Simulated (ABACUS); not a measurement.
## YN in ABACUS: the effect of functional

Crystal: YN.

```xyz
2
Lattice="-2.5939 0.0000 2.5939 0.0000 2.5939 2.5939 -2.5939 2.5939 0.0000" Properties=species:S:1:pos:R:3 pbc="T T T"
Y     0.0000    0.0000    0.0000
N    -3.8909    3.8909    3.8909
```

The cell comes from a database or a generator and needn't be the stable form of this composition.

The cell isn't the ideal one: volume scaled by 0.94.

Alike in all runs:

```yaml
Program: ABACUS 3.10.1
Task: equation of state
Potentials_or_basis: SG15 ONCV 1.2 PBE
Cutoff: 1143 eV
Density_cutoff: 4572 eV
Basis: plane waves
k_mesh: 6 × 6 × 6
Occupations: fermi-dirac, width 0.05 eV
Spin: no spin polarisation
```

Task: One run gave: gap on the mesh 2.01 eV; pressure 1.4 GPa. Which functional did it use?
A. PBEsol
B. SCAN
C. r2SCAN
D. LDA

Result: D.

| functional | gap on the mesh (eV) | pressure (GPa) |
| --- | --- | --- |
| LDA | 2.01 | 1.4 |
| PBEsol | 2.07 | 3.3 |
| r2SCAN | 2.56 | 5.9 |
| SCAN | 2.51 | 5.8 |

Caveats: the potentials were made for another functional, which shifts forces and pressure.

A k mesh can miss the band edges.

Wall time of the runs with 2 atoms in the input: LDA equation of state, 2.9 s; PBEsol equation of state, 3.4 s; r2SCAN equation of state, 11 s; SCAN equation of state, 12 s. They ran on 4 MPI ranks of Intel Xeon Platinum 8488C (Sapphire Rapids). Each time covers all that its run computed. The hosts were shared, so the times are rough.
